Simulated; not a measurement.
## CrTe: input and output of an SCF run

The cell (4 atoms) is CrTe as a measured crystal structure (space group P6_3/mmc). The computed pressure is over 10 GPa in size, so the cell is far from the computed equilibrium volume. Source: COD entry 1525990, which need not be the ambient phase.

Theory: DFT, PBE, PAW, plane waves, scalar-relativistic.

Input:

```yaml
crystal:
  lattice:
    - [3.79000161, 0.0, 0.0]
    - [-1.89500081, 3.28223768, 0.0]
    - [0.0, 0.0, 5.8]
  atoms:
    - { symbol: Cr, position: [0.0, 0.0, 0.0], spin: 3.0 }
    - { symbol: Cr, position: [0.0, 0.0, 0.5], spin: 3.0 }
    - { symbol: Te, position: [0.33333333, 0.66666667, 0.25] }
    - { symbol: Te, position: [0.66666667, 0.33333333, 0.75] }
  symmetry: { detect: false, time_reversal: true }
magnetization:
  spin_polarized: true
hamiltonian:
  xc: pbe
  pseudopotentials: { kind: paw }
basis:
  ecutwfc: 420
kpoints:
  mp_grid: { grid: [6, 6, 4] }
scf:
  occupations: { method: gaussian, width: 0.05 }
  lower_state_search: "off"
output:
  forces: true
  stress: true
```

Output (shortened):

```
Pseudopotentials: kind: paw
Pseudopotential: Cr, paw, valence charge 14, recommended cutoff 420 eV (normal), Cr.paw
Pseudopotential: Te, paw, valence charge 16, recommended cutoff 420 eV (normal), Te.paw
Functional definition: PBE
Crystal: 4 atoms, lattice volume = 72.150 Å³
Basis set: ecut = 420 eV, 1423 PW (Γ), exchange–correlation on 54×54×80 points (8 copies of the dense FFT grid, shifted against one another)
Bands: 40, of which v1, the nominal top of the filled ones, is band 30 counted from 1 (29 counted from 0)
Symmetry: 1 space group operations
k-points: 76 of 144 (time reversal used)
Non-local potential: Cr, projectors of the file, l = 0: 3, l = 1: 2, l = 2: 3, l = 3: 1
Non-local potential: Te, projectors of the file, l = 0: 2, l = 1: 2, l = 2: 2, l = 3: 2
Initial density: superposition of atomic densities (chi_scale 0.1, normalization cell)
Starting moments: Σ|m| = 6 μB on 2 of 4 sites
Initial wavefunctions: pseudopotential atomic-orbital guess
Functional: x = pbe(κ = 0.804, μ = 0.2195149727645171), c = pbe(β = 0.06672455060314922)
SCF iter   1: F=—  HF=-20715.609267 eV  |F-HF|=—  |Δ(HF+E_count)|=         —  Δρ=6.20e-2 (↑6.20e-2 ↓3.52e-2)  dr2=6.54e0  dr2_m=2.13e-1  M=5.118 μB ∫|m|=5.300 μB  β_m=0.30  ethr=3.10e-3  ⟨swp⟩=6.3  Hψ=23584  notcnv=0
preconditioner: auto → Kerker (q_TF=auto, 2.646 Å⁻¹)  [metal: Δε(μ)=0.027 eV  Ē_g=8.386 eV  σ=0.050 eV  W_gap=0.30  n_scr=22 (ndim 8)  ℏωp=21.4 eV  f_vac=0.000  D(μ)=3.99/eV (n_scr^D=34)]
spin=Collinear: Kerker preconditioning applied to the charge; magnetization (m = ρ↑ − ρ↓) channel mixes plain (no charge-response kernel on spin).
SCF iter   2: F=—  HF=-20714.650119 eV  |F-HF|=—  |Δ(HF+E_count)|=   9.59e-1  Δρ=1.80e-2 (↑1.80e-2 ↓1.78e-2)  dr2=6.28e-1  dr2_m=5.02e-2  M=5.381 μB ∫|m|=5.659 μB  β_m=0.30  ethr=3.10e-3  ⟨swp⟩=2.4  Hψ=11480  notcnv=0  defer=423
Mixer restart at iter 2: flushing history
spin-set hold released at iteration 2 (the charge has settled, or the pull on large starting moments outlasts its swing): the magnetisation degrees of freedom join the quasi-Newton model from the next iteration; the mixer history was flushed
SCF iter   3: F=—  HF=-20714.610999 eV  |F-HF|=—  |Δ(HF+E_count)|=   3.91e-2  Δρ=1.27e-2 (↑1.26e-2 ↓1.27e-2)  dr2=2.40e-1  dr2_m=3.45e-2  M=5.390 μB ∫|m|=5.695 μB  β_m=0.57  ethr=1.05e-3  ⟨swp⟩=2.0  Hψ=7111  notcnv=0  defer=423
SCF iter   4: F=—  HF=-20714.620320 eV  |F-HF|=—  |Δ(HF+E_count)|=   9.32e-3  Δρ=6.19e-3 (↑6.19e-3 ↓5.35e-3)  dr2=7.69e-2  dr2_m=3.69e-3  M=5.338 μB ∫|m|=5.685 μB  β_m=0.56  ethr=4.01e-4  ⟨swp⟩=2.5  Hψ=9857  notcnv=0  defer=423
SCF iter   5: F=—  HF=-20714.616464 eV  |F-HF|=—  |Δ(HF+E_count)|=   3.86e-3  Δρ=2.57e-3 (↑2.57e-3 ↓1.61e-3)  dr2=1.65e-2  dr2_m=4.66e-4  M=5.352 μB ∫|m|=5.726 μB  β_m=0.73  ethr=1.28e-4  ⟨swp⟩=2.1  Hψ=8344  notcnv=0  defer=428
SCF iter   6: F=—  HF=-20714.614653 eV  |F-HF|=—  |Δ(HF+E_count)|=   1.81e-3  Δρ=5.34e-4 (↑5.34e-4 ↓4.89e-4)  dr2=9.33e-4  dr2_m=7.70e-6  M=5.348 μB ∫|m|=5.722 μB  β_m=0.86  ethr=2.74e-5  ⟨swp⟩=1.7  Hψ=7051  notcnv=0  defer=419
SCF iter   7: F=—  HF=-20714.614719 eV  |F-HF|=—  |Δ(HF+E_count)|=   6.61e-5  Δρ=2.80e-4 (↑2.80e-4 ↓2.08e-4)  dr2=1.74e-4  dr2_m=2.13e-6  M=5.350 μB ∫|m|=5.724 μB  β_m=0.93  ethr=1.56e-6  ⟨swp⟩=2.0  Hψ=7292  notcnv=0  defer=419
SCF iter   8: F=—  HF=-20714.614778 eV  |F-HF|=—  |Δ(HF+E_count)|=   5.92e-5  Δρ=5.49e-4 (↑5.49e-4 ↓3.04e-4)  dr2=7.72e-4  dr2_m=1.12e-5  M=5.352 μB ∫|m|=5.726 μB  β_m=0.64  ethr=2.90e-7  ⟨swp⟩=2.0  Hψ=9924  notcnv=0  defer=419  recentre
SCF iter   9: F=—  HF=-20714.614734 eV  |F-HF|=—  |Δ(HF+E_count)|=   4.38e-5  Δρ=1.31e-4 (↑1.31e-4 ↓8.13e-5)  dr2=4.39e-5  dr2_m=6.58e-7  M=5.352 μB ∫|m|=5.726 μB  β_m=0.72  ethr=2.90e-7  ⟨swp⟩=2.0  Hψ=6358  notcnv=0  defer=419
SCF iter  10: F=—  HF=-20714.614735 eV  |F-HF|=—  |Δ(HF+E_count)|=   9.56e-7  Δρ=2.44e-5 (↑1.99e-5 ↓2.44e-5)  dr2=1.22e-6  dr2_m=5.09e-8  M=5.351 μB ∫|m|=5.726 μB  β_m=0.86  ethr=7.31e-8  ⟨swp⟩=1.7  Hψ=5886  notcnv=0  defer=419
SCF iter  11: F=—  HF=-20714.614736 eV  |F-HF|=—  |Δ(HF+E_count)|=   5.30e-7  Δρ=1.88e-5 (↑1.88e-5 ↓5.08e-6)  dr2=2.02e-7  dr2_m=7.90e-8  M=5.351 μB ∫|m|=5.725 μB  β_m=0.93  ethr=2.03e-9  ⟨swp⟩=2.0  Hψ=7501  notcnv=0  defer=419
SCF iter  12: F=-20714.614736 eV  HF=-20714.614736 eV  |F-HF|=4.31e-8  |Δ(HF+E_count)|=   2.84e-8  Δρ=9.31e-6 (↑9.31e-6 ↓3.62e-6)  dr2=4.65e-8  dr2_m=2.23e-8  M=5.350 μB ∫|m|=5.725 μB  ethr=1.67e-10  ⟨swp⟩=3.7  Hψ=16239  notcnv=0
SCF 1 converged in 12 iterations: F = -20714.614736 eV  dr2 = 4.65e-8
  greatest PAW one-centre occupation: 1.000 electrons in one spin orbital (limit 2), on the Cr atom at site 0 (counted from 0), in its partial waves of l = 0
SCF converged after 12 iterations
Magnetization: 5.3504 μB (32.6752 up, 27.3248 down)
Absolute magnetization: 5.7289 μB (∫|ρ↑−ρ↓|, with the PAW one-centre terms)
Spin contamination: 0.1050 ħ² per cell (⟨S²⟩ above its minimum at these occupations)
Per-site moments (μB) at R_I (Å): [(2.5021, 1.0828), (2.5021, 1.0828), (-0.0526, 1.0828), (-0.0526, 1.0828)]
Free energy (F): -20714.614736 eV
Harris-Foulkes:  -20714.614736 eV  (|F-HF|=4.31e-8)
Internal energy: -20714.610059 eV  (E = F + TS)
E sigma→0 (E₀):  -20714.612398 eV
Entropy (-TS):   -0.004677 eV (-1.169 meV/atom)
Fermi energy:    16.405934 eV
--- Per-component energies (eV) ---
  E_band       = -692.884950
  E_kinetic    = 1061.574154
  E_local      = -4684.565330  (includes V_loc(G=0)·N_el)
  E_nonlocal   = -450.523834
  E_hartree    = 2602.942651
  E_xc         = -531.193694
  E_vxc        = -569.318046  (∫ρ·V_xc dr)
  E_paw        = -11726.192620  (= ΣΔE_a)
  E_vpaw       = -1255.948867  (= ΣTr[D̂ρ^β])
  E_aug_tail   = 0.000355  (compensation charges beyond the density's cutoff)
  E_ewald      = -6986.651741
  E_smearing   = -0.004677  (= −TS)
  E_closure    = -0.000000  (closes the sum)
  Σ components = -20714.614736   (vs F -20714.614736, Δ=0.00e0)
--- Forces (eV/Å), atoms counted from 1 ---
  atom   1  Cr    -0.00000000     0.00000006    -0.00000002
  atom   2  Cr     0.00000002     0.00000009    -0.00000003
  atom   3  Te     0.00000017    -0.00000028    -0.00004136
  atom   4  Te    -0.00000023     0.00000025     0.00004133
  max |Σ_I F_I| component: 1.19e-7 eV/Å
--- Stress (GPa, compression-positive) ---
       17.278926      -0.000000      -0.000000
       -0.000000      17.278923      -0.000000
        0.000000      -0.000000      12.977693
  P = ⅓ Tr σ = 15.8452 GPa (158.452 kbar)
```

Among 13 converged runs of this cell from various starts and settings, this end is the lowest found.

The mesh is too coarse to rank close states of a metal with certainty: differences of some tens of meV/atom may change, at times in sign.

The run took 21 s on 2 threads of Arm Neoverse V2, on a shared host, peak memory 0.54 GiB.
